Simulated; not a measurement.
Input, command and steps of a relaxation.

```yaml
crystal:
  lattice:
    - [3.9708256677, 0.001024755, -0.0022728221]
    - [1.9846968185, 3.439166276, -0.0044626514]
    - [0.0107888912, 0.0187644284, 10.4788297351]
  atoms:
    - { symbol: In, position: [0.3333559147, 0.3338853049, 0.8219484498] }
    - { symbol: In, position: [0.6666440853, 0.6661146951, 0.1780515502] }
    - { symbol: Se, position: [0.0, 0.0, 0.0] }
    - { symbol: Se, position: [0.3333227071, 0.3324809423, 0.3049439779] }
    - { symbol: Se, position: [0.6666772929, 0.6675190577, 0.6950560221] }
basis:
  ecutwfc: 420
kpoints:
  mp_grid: { grid: [10, 10, 4] }
hamiltonian:
  xc: pbe
scf:
  occupations: { method: gaussian, width: 0.02 }
output:
  forces: true
  stress: true
  eigenvalues: true
relax:
  adjacent_minimum: "off"
  f_tol: 0.01
  max_steps: 30
  cell: { stress_tol: 0.1, fix: [volume] }
```

```bash
dft run input.yaml --threads 1 --pin off --max-ram 2560MiB --backend cpu --events-out ev --progress --plain --runs-dir out
```

Theory: DFT PBE, scalar-relativistic, plane waves, PAW.

The volume is held at 0.97 times that of the relaxed cell.

Of 6 frames 5 are shown, positions in Å and forces in eV/Å; the SCF threshold varies from step to step. Steps run on the plane waves of an earlier cell, with a Pulay correction in the pressure. The basis is chosen afresh for the last frame, the zero of the energies, and at times for earlier ones too; energy and pressure step there, also at an unchanged geometry. The mark taken_back stands on steps that the optimiser undid.

```xyz
5
Lattice="3.9708 0.0010 -0.0023 1.9847 3.4392 -0.0045 0.0108 0.0188 10.4788" Properties=species:S:1:pos:R:3:forces:R:3 pbc="T T T" step=1 free_energy_over_end_meV_per_atom=4.14 pressure_GPa=1.66
In    1.9952    1.1641    8.6108   -0.0003   -0.0003    0.0844
In    3.9711    2.2949    1.8613    0.0003    0.0003   -0.0844
Se    0.0000    0.0000    0.0000    0.0000    0.0000    0.0000
Se    1.9867    1.1495    3.1932    0.0001    0.0002    0.2481
Se    3.9796    2.3094    7.2789   -0.0001   -0.0002   -0.2481
5
Lattice="3.9892 0.0010 -0.0023 1.9939 3.4552 -0.0045 0.0108 0.0187 10.3821" Properties=species:S:1:pos:R:3:forces:R:3 pbc="T T T" step=2 free_energy_over_end_meV_per_atom=6.40 pressure_GPa=-0.88 taken_back
In    2.0042    1.1691    8.4436   -0.0002   -0.0002   -0.0699
In    3.9896    2.3058    1.9318    0.0002    0.0002    0.0699
Se    0.0000    0.0000    0.0000    0.0000    0.0000    0.0000
Se    1.9961    1.1551    3.3337   -0.0002   -0.0004   -0.3448
Se    3.9978    2.3198    7.0417    0.0002    0.0004    0.3448
5
Lattice="3.9980 0.0010 -0.0023 1.9982 3.4627 -0.0045 0.0108 0.0187 10.3368" Properties=species:S:1:pos:R:3:forces:R:3 pbc="T T T" step=3 free_energy_over_end_meV_per_atom=0.14 pressure_GPa=0.28
In    2.0086    1.1717    8.4511   -0.0002   -0.0002   -0.0214
In    3.9983    2.3107    1.8790    0.0002    0.0002    0.0214
Se    0.0000    0.0000    0.0000    0.0000    0.0000    0.0000
Se    2.0004    1.1575    3.2322    0.0000    0.0000   -0.0128
Se    4.0066    2.3249    7.0978    0.0000    0.0000    0.0128
5
Lattice="4.0062 0.0010 -0.0023 2.0023 3.4699 -0.0045 0.0107 0.0186 10.2940" Properties=species:S:1:pos:R:3:forces:R:3 pbc="T T T" step=4 free_energy_over_end_meV_per_atom=0.01 pressure_GPa=0.14
In    2.0127    1.1740    8.4087   -0.0001   -0.0002   -0.0119
In    4.0066    2.3156    1.8785    0.0001    0.0002    0.0119
Se    0.0000    0.0000    0.0000    0.0000    0.0000    0.0000
Se    2.0045    1.1599    3.2269    0.0000    0.0000   -0.0095
Se    4.0148    2.3296    7.0603    0.0000    0.0000    0.0095
5
Lattice="4.0082 0.0009 -0.0023 2.0033 3.4717 -0.0046 0.0107 0.0185 10.2837" Properties=species:S:1:pos:R:3:forces:R:3 pbc="T T T" step=6 free_energy_over_end_meV_per_atom=0.00 pressure_GPa=0.13
In    2.0136    1.1743    8.3978   -0.0001   -0.0001    0.0026
In    4.0087    2.3168    1.8791    0.0001    0.0001   -0.0026
Se    0.0000    0.0000    0.0000    0.0000    0.0000    0.0000
Se    2.0056    1.1606    3.2246    0.0000    0.0000    0.0015
Se    4.0166    2.3305    7.0522    0.0000    0.0000   -0.0015
```

It took 4.1 min on 1 thread of INTEL(R) XEON(R) PLATINUM 8581C CPU @ 2.30GHz (Emerald Rapids), with other jobs on the host, peak memory 1.1 GiB.

The cell holds layers, and where no dispersion correction was added their binding is poorly described.